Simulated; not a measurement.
Hf on a B site in LuCo3B2, calculated

Level of theory: PBEsol, no spin polarisation, scalar-relativistic; plane waves to 420 eV (PAW set soft_2), k-mesh 4×4×4 shifted by half a step.

The relaxed host crystal (no gap at this level of theory):

```xyz
6
Lattice="4.8881 0.0000 0.0000 -2.4441 4.2333 0.0000 0.0000 0.0000 2.9805" Properties=species:S:1:pos:R:3 pbc="T T T"
Lu    0.0000    0.0000    0.0000
Co    2.4441    0.0000    1.4903
Co    1.2220    2.1166    1.4903
Co   -1.2220    2.1166    1.4903
B     0.0000    2.8222    0.0000
B     2.4441    1.4111    0.0000
```

Supercell of 18 atoms, rows of the matrix [[-1,0,1],[0,-1,1],[1,1,1]] times the cell vectors; Hf on a B site at (0.333, 0.667, 0.000) in fractions of the cell above. Atoms are relaxed at the host's cell, from a start shaken by 0.03 Å near the defect. The cell loses 1 of its 6 B, so this is a heavily doped crystal.

Distances from the Hf atom (Å), by shell of the perfect crystal:

```csv
shell,perfect crystal,"relaxed, charge 0"
6 Co,2.05,2.37
```

```csv
charge,gap of the cell on the mesh (eV)
0,0.00
```

No formation energy is given, since most atoms moved, so the host may distort by itself.

Caveats: a metal with Cr, Mn, Fe, Co or Ni was run without spin, and may be magnetic; most atoms moved far, the host may distort by itself; small supercell, so energies and levels can be off by tenths of an eV; one random start near the defect, so other minima are possible.

Replacing B by Hf pushes the neighbouring Co shell outward, from 2.05 to 2.37 Å. The main reason is size: boron is a small metalloid that fits the pocket between Co atoms, whereas Hf is a large transition metal with extended 5d orbitals. Even the relaxed distance is markedly shorter than Hf–Co contacts in ordinary intermetallics, so the outward shift relieves only part of the compression. The surrounding framework and the fixed cell probably prevent further expansion. Substitution also replaces directional B 2p–Co 3d bonding with Hf 5d–Co 3d interaction, but the distances alone cannot separate this electronic change from the dominant size mismatch.

The zero gap is consistent with a crystal that stays metallic, where the difference in valence between Hf and B is taken up by screening and band filling rather than by a localised donor or acceptor level. On grounds of size and chemical similarity, Hf would be expected to favour the Lu site, a preference that this single substitution does not test.

Wall times, where recorded: PBEsol single point (18 atoms), 4.6 s; PBEsol cell relaxation (2 runs, 6 atoms), 6.8 to 11 s each; PBEsol relaxation (18 atoms), 5.8 min. They ran on 8 threads of Arm Neoverse V1. Launch command: `dft run input.yaml --threads 8 --pin off --max-ram 14336MiB --backend cpu --events-out ev --progress --plain --runs-dir out`. Each time covers all that its run computed. The machines were shared, and the program was a development build.
